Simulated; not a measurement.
Varying the input for As

All trials start from this input:

```yaml
crystal:
  lattice:
    - [1.8797494575, 1.0852738553, 3.48577]
    - [-1.8797494575, 1.0852738553, 3.48577]
    - [0.0, -2.1705477106, 3.48577]
  atoms:
    - { symbol: As, position: [0.22754, 0.22754, 0.22754] }
    - { symbol: As, position: [0.77246, 0.77246, 0.77246] }
basis:
  ecutwfc: 420
kpoints:
  mp_grid: { grid: [6, 6, 6] }
hamiltonian:
  xc: pbe
scf:
  occupations: { method: gaussian, width: 0.1 }
output:
  forces: true
  stress: true
  eigenvalues: true
```

Command:

```bash
dft run input.yaml --threads 1 --pin off --max-ram 1331MiB --backend cpu --events-out ev --progress --plain --runs-dir out
```

The run converges in 6 SCF iterations on 32 irreducible k-points: pressure 3.47 GPa, largest force 0.108 eV/Å, no gap.

These settings were drawn at random to show what each does; none of the numbers is a converged property of the crystal. Each trial's input is given as a difference from the reference's; energies are extrapolated to zero smearing where there is one, and pressure is positive in compression. Charged cells sit in a uniform background, and their pressures hang on that convention.

Trial 1 (origin moved):

```diff
 crystal:
   atoms:
-    - { symbol: As, position: [0.22754, 0.22754, 0.22754] }
-    - { symbol: As, position: [0.77246, 0.77246, 0.77246] }
+    - { symbol: As, position: [0.35754, 0.59554, 0.59454] }
+    - { symbol: As, position: [0.90246, 1.14046, 1.13946] }
 kpoints:
-  mp_grid: { grid: [6, 6, 6] }
+  mp_grid: { grid: [2, 2, 2], shift: [0.25, 0.25, 0.25] }
```

The run converges in 6 SCF iterations on 4 irreducible k-points: energy 333 meV per atom above the reference, pressure 10.22 GPa, largest force 0.690 eV/Å, gap on the sampled k-points 1.47 eV (the reference is a metal, so it comes from the sampling or the changed settings).

Trial 2:

```diff
+total_charge: 2
 hamiltonian:
-  xc: pbe
+  xc: pbesol
 scf:
+  max_iter: 92
+relax:
+  adjacent_minimum: "off"
+  f_tol: tight
```

The program refuses the input:

```text
Error: YAML parse error: error: line 25 column 10: expected `<number> [<unit>]`, got `tight`
```

Next try, with these keys changed back:

```diff
-relax:
-  adjacent_minimum: "off"
-  f_tol: tight
```

The run converges in 7 SCF iterations on 32 irreducible k-points: pressure 3.26 GPa (with the neutralising background of the charged cell), largest force 0.202 eV/Å, no gap.

Trial 3:

```diff
 basis:
-  ecutwfc: 420
+  ecutwfc: 440
 scf:
-  occupations: { method: gaussian, width: 0.1 }
+  occupations: { method: fermi_dirac, width: 0.23 }
```

The run converges in 6 SCF iterations on 32 irreducible k-points: energy 3.16 meV per atom above the reference, pressure 3.42 GPa, largest force 0.173 eV/Å, no gap.

Trial 4:

```diff
 basis:
-  ecutwfc: 420
+  ecutwfc: "21 Ha"
+  ecutrho_ratio: 5
 kpoints:
-  mp_grid: { grid: [6, 6, 6] }
+  mp_grid: { grid: [2, 2, 1] }
+  band_path: { path: [[0, 0, 0], [0.5, 0, 0], [0.5, 0.5, 0.5]], npoints: 8 }
 scf:
-  occupations: { method: gaussian, width: 0.1 }
+  occupations: { method: cold, width: 0.42 }
+  mixing: { algorithm: msr1, preconditioner: kerker }
+  max_iter: 30
+  convergence: { dr2_threshold: "1e-4 eV" }
+  self_checks: high
```

The run converges in 7 SCF iterations on 3 irreducible k-points: energy 1.93 eV per atom above the reference, pressure 24.96 GPa, largest force 2.287 eV/Å, no gap. It warns that the SCF threshold is loose for the forces; that the SCF threshold is loose for the stress; that the mesh lowers the symmetry.

Trial 5 (volume scaled):

```diff
 crystal:
   lattice:
-    - [1.8797494575, 1.0852738553, 3.48577]
-    - [-1.8797494575, 1.0852738553, 3.48577]
-    - [0.0, -2.1705477106, 3.48577]
+    - [1.7813249664, 1.0284484489, 3.3032535816]
+    - [-1.7813249664, 1.0284484489, 3.3032535816]
+    - [0.0, -2.0568968977, 3.3032535816]
   atoms:
-    - { symbol: As, position: [0.77246, 0.77246, 0.77246] }
+    - { symbol: As, position: [0.77246, 0.77246, 0.77246], spin: 3.0 }
 kpoints:
-  mp_grid: { grid: [6, 6, 6] }
+  mp_grid: { grid: [3, 3, 3] }
 hamiltonian:
-  xc: pbe
+  xc: lda
 scf:
-  occupations: { method: gaussian, width: 0.1 }
+  occupations: { method: methfessel_paxton, width: 0.044 }
+  lower_state_search: "off"
+  max_iter: 30
+  convergence: { dr2_threshold: "1e-11 eV" }
 output:
+  populations: true
+magnetization:
+  spin_polarized: true
```

The run converges in 14 SCF iterations on 6 irreducible k-points: pressure 18.21 GPa, largest force 0.759 eV/Å, gap on the sampled k-points 0.99 eV (the reference is a metal, so it comes from the sampling or the changed settings), cell moment 0.00 μB. It warns that the starting moments were lost; that the state wasn't tested for a lower one.

Trial 6:

```diff
 basis:
-  ecutwfc: 420
+  ecutwfc: "16 Ry"
 kpoints:
-  mp_grid: { grid: [6, 6, 6] }
+  mp_grid: { grid: [9, 9, 9] }
```

The run converges in 7 SCF iterations on 85 irreducible k-points: energy 2.50 eV per atom above the reference, pressure 4.52 GPa (unreliable at so low a cutoff), largest force 0.364 eV/Å (unreliable too), no gap. It warns that the cutoff lies under the recommended one, 420 eV for these potentials.

Trial 7 (atoms moved):

```diff
 crystal:
   atoms:
-    - { symbol: As, position: [0.22754, 0.22754, 0.22754] }
-    - { symbol: As, position: [0.77246, 0.77246, 0.77246] }
+    - { symbol: As, position: [0.2389560451, 0.1709977318, 0.260179682] }
+    - { symbol: As, position: [0.7497479147, 0.8220303495, 0.7492479093] }
 kpoints:
-  mp_grid: { grid: [6, 6, 6] }
+  mp_grid: { grid: [7, 3, 1] }
 scf:
-  occupations: { method: gaussian, width: 0.1 }
+  occupations: { method: tetrahedron }
```

The run converges in 7 SCF iterations on 11 irreducible k-points: energy 1.14 eV per atom above the reference, pressure 17.67 GPa, largest force 1.843 eV/Å, gap on the sampled k-points 0.56 eV (the reference is a metal, so it comes from the sampling or the changed settings). It warns that the printed bands weren't solved further after the SCF; that forces and stress under tetrahedra may miss the energy's slope.

Trial 8 (volume scaled):

```diff
 crystal:
   lattice:
-    - [1.8797494575, 1.0852738553, 3.48577]
-    - [-1.8797494575, 1.0852738553, 3.48577]
-    - [0.0, -2.1705477106, 3.48577]
+    - [1.8282233185, 1.0555252251, 3.3902209528]
+    - [-1.8282233185, 1.0555252251, 3.3902209528]
+    - [0.0, -2.1110504501, 3.3902209528]
 basis:
-  ecutwfc: 420
+  ecutwfc: "38 Ry"
 kpoints:
-  mp_grid: { grid: [6, 6, 6] }
+  mp_grid: { kspacing: 0.58 }
 hamiltonian:
+  dispersion: none
 scf:
+  max_iter: 30
+  convergence: { dr2_threshold: "1e-5 eV" }
```

The run converges in 6 SCF iterations on 13 irreducible k-points: pressure 12.01 GPa, largest force 0.475 eV/Å. It warns that the SCF threshold is loose for the forces; that the SCF threshold is loose for the stress.

Trial 9 (volume scaled):

```diff
 crystal:
   lattice:
-    - [1.8797494575, 1.0852738553, 3.48577]
-    - [-1.8797494575, 1.0852738553, 3.48577]
-    - [0.0, -2.1705477106, 3.48577]
+    - [1.940427987, 1.1203066206, 3.5982910581]
+    - [-1.940427987, 1.1203066206, 3.5982910581]
+    - [0.0, -2.2406132413, 3.5982910581]
 kpoints:
-  mp_grid: { grid: [6, 6, 6] }
+  mp_grid: { grid: [3, 3, 3], shift: [0.5, 0.5, 0] }
 hamiltonian:
-  xc: pbe
+  xc: revpbe
 scf:
-  occupations: { method: gaussian, width: 0.1 }
+  occupations: { method: methfessel_paxton, width: 0.016 }
+  n_extra_bands: 12
+  eigensolver: { kind: davidson }
+  convergence: { dr2_threshold: "1e-12 eV" }
+  max_iter: 82
```

The run converges in 11 SCF iterations on 10 irreducible k-points: pressure -1.98 GPa, largest force 0.165 eV/Å, gap on the sampled k-points 0.78 eV (the reference is a metal, so it comes from the sampling or the changed settings). It warns that the mesh lowers the symmetry. Forces of revPBE on these PAW sets can be off by 10 %.

Trial 10:

```diff
 basis:
-  ecutwfc: 420
+  ecutwfc: 540
 hamiltonian:
-  xc: pbe
+  xc: revpbe
 scf:
-  occupations: { method: gaussian, width: 0.1 }
+  occupations: { method: tetrahedron }
+  mixing: { beta: 0.15 }
+  max_iter: 100
```

The run converges in 7 SCF iterations on 32 irreducible k-points: pressure 4.95 GPa, largest force 0.154 eV/Å, no gap. It warns that the printed bands weren't solved further after the SCF; that forces and stress under tetrahedra may miss the energy's slope.

Wall-clock times with 2 atoms in the input, where recorded: PBE single point (7 runs), 1.1 to 3.8 s each; revPBE single point (2 runs), 3.1 to 3.9 s each; PBEsol single point, 3.5 s; LDA single point, 4.2 s. They ran on one thread (processor not recorded). Each time covers all that its run computed. The program was a development build.
